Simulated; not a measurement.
# Energy ranking of WCl₂ structures

Level of theory: DFT PBE, scalar-relativistic, plane waves, PAW. All cells share a 420 eV cutoff and Γ-centred k meshes spaced at most 0.3 Å⁻¹ (0.19 for metals, 2π included).

All energies are static (0 K, no zero-point motion). Larger cells and other orderings weren't all tried, so the list isn't exhaustive. The k mesh leaves about 4 meV/atom of noise in metals. Weakly bound directions are ill-defined at this level, which has no dispersion term (WCl2 Cmce, WCl2 I4/mmm). Spin–orbit coupling is left out. Magnetic atoms first started from parallel or listed moments, and other orders weren't tried. A dash marks a run without spin. The functional can misorder magnetic and non-magnetic phases.

```
#                       started from       space group  atoms  V (Å³/atom)  ΔE (meV/atom)  gap on mesh (eV)  net m per atom / largest site m (μB)
1                      database cell     Cmce (No. 64)     36         29.7              0              2.85                                     -
2  tetragonal zirconia type, changed   Fm-3m (No. 225)      3         17.4           1185              0.68                                     -
3                 CaC2 type, changed  I4/mmm (No. 139)      3         36.3           1533              0.00                           1.33 / 1.96
```

The lowest structure: Space group Cmce (No. 64), orthorhombic, a = 15.880 Å, b = 11.607 Å, c = 11.607 Å. Around W on Wyckoff site d (4 atoms of the primitive cell) lie 5 Cl at 2.39–2.52 Å and 4 W at 2.63 Å; around W on Wyckoff site f (4 atoms of the primitive cell) lie 5 Cl at 2.50–2.53 Å and 4 W at 2.62–2.63 Å; around W on Wyckoff site f (4 atoms of the primitive cell) lie 5 Cl at 2.50–2.53 Å and 4 W at 2.62–2.63 Å; Cl on Wyckoff site d (4 atoms of the primitive cell) is coordinated by 1 W at 2.39 Å; around Cl on Wyckoff site g (8 atoms of the primitive cell) lie 3 W at 2.50–2.52 Å. Its energy against the elements is -0.778 eV/atom. The zero of energy is the lowest elemental structures computed at the same level (Cl₂ as a molecule); no fitted shifts are applied.

```xyz
36
Lattice="7.9399 -5.8035 0.0000 7.9399 5.8035 0.0000 0.0000 0.0000 11.6074" Properties=species:S:1:pos:R:3 pbc="T T T"
W     1.8635    0.0000    0.0000
W    14.0163    0.0000    0.0000
W     6.0764    0.0000    5.8037
W     9.8034    0.0000    5.8037
W     7.9399   -0.8279    4.1451
W     7.9399    0.8279    7.4623
W     7.9399   -4.9756    9.9487
W     7.9399    4.9756    1.6586
W     7.9399   -4.1448    0.8278
W     7.9399    4.1448   10.7796
W     7.9399   -1.6587    6.6314
W     7.9399    1.6587    4.9759
Cl    4.2567    0.0000    0.0000
Cl   11.6231    0.0000    0.0000
Cl    3.6832    0.0000    5.8037
Cl   12.1966    0.0000    5.8037
Cl    1.7613    0.8011    2.3849
Cl   14.1185   -0.8011    9.2225
Cl    6.1786   -0.8011    8.1886
Cl    6.1786    0.8011    3.4188
Cl    9.7012    0.8011    3.4188
Cl    9.7012   -0.8011    8.1886
Cl    1.7613   -0.8011    9.2225
Cl   14.1185    0.8011    2.3849
Cl    7.9399   -1.8118    1.8119
Cl    7.9399    1.8118    9.7955
Cl    7.9399   -3.9917    7.6156
Cl    7.9399    3.9917    3.9918
Cl    6.1783    3.4187    0.8010
Cl    9.7015   -3.4187   10.8064
Cl    9.7015    2.3848    6.6047
Cl    9.7015   -2.3848    5.0027
Cl    6.1783   -2.3848    5.0027
Cl    6.1783    2.3848    6.6047
Cl    6.1783   -3.4187   10.8064
Cl    9.7015    3.4187    0.8010
```

The second: Space group Fm-3m (No. 225), cubic, a = 5.929 Å. W is coordinated by 8 Cl at 2.57 Å; Cl has 4 W at 2.57 Å and 6 Cl at 2.96 Å.

Cost: 7 of the runs behind this took 3.5 s to 5.2 min of wall time each (median 20 s), on 1 to 4 threads of various Arm Neoverse and Intel Xeon processors (where recorded). Of these: PBE relaxation (2 atoms), 20 s on one thread; PBE cell relaxation (4 runs), 5.6 s to 5.2 min each on 1 to 4 threads. Launch command of the longest: `dft run input.yaml --threads 4 --pin off --max-ram 10240MiB --backend cpu --events-out ev --progress --plain --runs-dir out`. The times give a sense of scale, and aren't a controlled comparison. Some hosts were shared with other jobs. The program was a development build.
